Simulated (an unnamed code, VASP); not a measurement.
**MgSi in VASP and in the unnamed code**

File INCAR:

```
SYSTEM = MgSi
ALGO = Normal ; EDIFF = 1E-7
ENCUT = 520 ; GGA = PS
ISIF = 2 ; ISMEAR = -1
LASPH = .True. ; LCHARG = .False.
LREAL = .False. ; LWAVE = .False.
NBANDS = 14 ; NELM = 60
PREC = Accurate ; SIGMA = 0.05
```

The input KPOINTS:

```
k-points
0
Gamma
  9 9 6
  0 0 0
```

The input POSCAR:

```
MgSi
1.0
    5.3657026977     -1.4926302200      0.0000000000
    5.3657026977      1.4926302200      0.0000000000
   -1.6636503852      0.0000000000      4.5103018979
Si Mg
2 2
Direct
    0.3475170000      0.3475170000      0.1583690000
    0.6524830000      0.6524830000      0.8416310000
    0.1057930000      0.1057930000      0.3140480000
    0.8942070000      0.8942070000      0.6859520000
```

The input input.yaml:

```yaml
crystal:
  lattice:
    - [5.3657026977, -1.49263022, 0.0]
    - [5.3657026977, 1.49263022, 0.0]
    - [-1.6636503852, 0.0, 4.5103018979]
  atoms:
    - { symbol: Si, position: [0.347517, 0.347517, 0.158369] }
    - { symbol: Si, position: [0.652483, 0.652483, 0.841631] }
    - { symbol: Mg, position: [0.105793, 0.105793, 0.314048] }
    - { symbol: Mg, position: [0.894207, 0.894207, 0.685952] }
hamiltonian:
  xc: pbesol
  pseudopotentials: { kind: paw }
kpoints:
  mp_grid: { grid: [9, 9, 6] }
scf:
  occupations: { method: fermi_dirac, width: 0.05 }
output:
  forces: true
  stress: true
  eigenvalues: true
```

Change from the starting cell: volume scaled by 1.02.

Alike in both runs: task single point; functional PBEsol; k mesh 9 × 9 × 6; occupations fermi-dirac, width 0.05 eV; no spin polarisation.

```csv
,VASP,unnamed code
version,VASP 6.6.1,unnamed code
potentials or method,"VASP PAW PBE potentials, release 64 (Si, Mg)",unnamed-code PAW
plane-wave cutoff (eV),520,420
valence electrons in the cell,12,28
```

The unnamed code gave:

* gap on the k mesh at the Fermi level (eV): none
* pressure (GPa): -2.2
* largest component of the traceless stress (GPa): 3.01
* rms of the force components (eV/Å): 0.089

Question: What did VASP give for the same quantities?

Answer: gap on the k mesh at the Fermi level (eV): none; pressure (GPa): -2.2; largest component of the traceless stress (GPa): 3.05; rms of the force components (eV/Å): 0.087.

Atom by atom the forces differ by 0.002 eV/Å (rms over components). A gap of «none» marks a metal or a gap that the smearing closes. With one functional, cell and mesh, what is left measures potentials, basis and numerics. The two sets of potentials don't hold the same shells in valence.

Caveats: the PAW data sets were made with another functional, which shifts forces and pressure a little (VASP); the PAW data sets come from PBE, with cores solved anew for the run's functional, which leaves a small shift of forces and pressure (unnamed code).

Time and hardware:

- unnamed code: 5.8 s of wall time on 1 thread of an Intel Xeon at 2.3 GHz, started by `dft run input.yaml --threads 1 --pin off --max-ram 3584MiB --backend cpu --events-out ev --progress --plain --runs-dir out`.

Each run was timed once on a shared host, so it is rough. A run may also have computed things that aren't shown. The unnamed code was a development build. These times show the scale of the cost.
